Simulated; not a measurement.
**Two states of GdTiSi**

```
CELL_PARAMETERS angstrom
4.01650 0.00000 0.00000
0.00000 4.01650 0.00000
0.00000 0.00000 7.58430
ATOMIC_POSITIONS crystal
Ti 0.75000 0.25000 0.00000
Ti 0.25000 0.75000 0.00000
Gd 0.25000 0.25000 0.65100
Gd 0.75000 0.75000 0.34900
Si 0.25000 0.25000 0.24400
Si 0.75000 0.75000 0.75600
```

Single point with PBE, with U_eff = 2.36 eV on Gd f, U_eff = 5.1 eV on Ti d (all-electron-ortho-atomic projectors). Cutoff 420 eV, PAW datasets, 6×6×3 Γ-centred k mesh, fermi-dirac filling (width 0.1298 eV).

State A: Ti1 down, Ti2 down, Gd3 up, Gd4 up (collinear spin). State B: Ti1 up, Ti2 up, Gd3 up, Gd4 up (collinear spin).

**Question.** Compare the two self-consistent states.

**Answer.** State B is lower by 42.3 meV an atom at zero smearing; in free energy at this smearing B lies -34.8 meV an atom from A.

```tsv
state	free energy (meV/atom)	largest moment in a small sphere (μB)	net moment (μB/cell)	gap on mesh (eV)	pressure (GPa)	largest force (eV/Å)
A	34.8	7.22	12.03	metal	9.6	0.71
B	0.0	7.25	19.62	metal	9.3	1.02
```

Origin: a database entry at a rescaled volume.

Timing: of two timed runs behind this (inputs of 6 atoms), the shorter took 1.8 min of wall time and the longer 4.7 min, on one thread (processor not recorded). The program was a development build.
